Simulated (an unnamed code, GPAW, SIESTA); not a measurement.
# TePd: programs and potentials compared

```xyz
4
Lattice="4.1521 0.0000 0.0000 -2.0760 3.5958 0.0000 0.0000 0.0000 5.6719" Properties=species:S:1:pos:R:3 pbc="T T T"
Te    2.0761    1.1986    4.2539
Te    0.0000    2.3972    1.4180
Pd    0.0000    0.0000    2.8359
Pd    0.0000    0.0000    0.0000
```

Alike in all runs: task band structure; functional PBEsol; k mesh 7 × 7 × 5; occupations fermi-dirac, width 0.05 eV; no spin polarisation; no spin-orbit coupling. Pressure is positive in compression and, in plane waves, holds the error of the finite cutoff, which the unnamed code's Pulay term estimates and takes out.

```csv
program and potentials,plane-wave cutoff (eV),notes,pressure (GPa)
"unnamed code, PAW datasets made for the crystal",260,8 valence electrons an atom on average,-0.70
"GPAW, PAW data sets generated for this functional",600,11 valence electrons an atom on average,-1.10
"SIESTA, files PseudoDojo sr-pbesol-0.4.1-standard, DZP (energy shift 0.003 Ry; two zetas on semicore shells)",-,atomic basis; 17 valence electrons an atom on average,1.73
"unnamed code, all-electron LAPW, scalar-relativistic",-,-,-0.70
```

The pressure spans -1.10 (GPAW, PAW data sets generated for this functional) to 1.73 GPa (SIESTA, files PseudoDojo sr-pbesol-0.4.1-standard, DZP (energy shift 0.003 Ry; two zetas on semicore shells)), with all-electron results at -0.70. The pressure on the cell as given of SIESTA, files PseudoDojo sr-pbesol-0.4.1-standard, DZP (energy shift 0.003 Ry; two zetas on semicore shells) lies far from the others; the cause wasn't traced. Rows in atomic bases carry the error of their basis and grid, which can be large.

Differences between rows come from potentials, basis sets and numerical settings, since the functional is the same but for its coding. Runs on potential files found faulty are left out.

Wall times with 4 atoms in the input: PBEsol band structure in the unnamed code (2 runs), 28 to 41 s each on 2 threads. They ran on various Arm Neoverse and Intel Xeon processors. Each time covers all that its run computed. The hosts were shared, and the unnamed code was a development build.
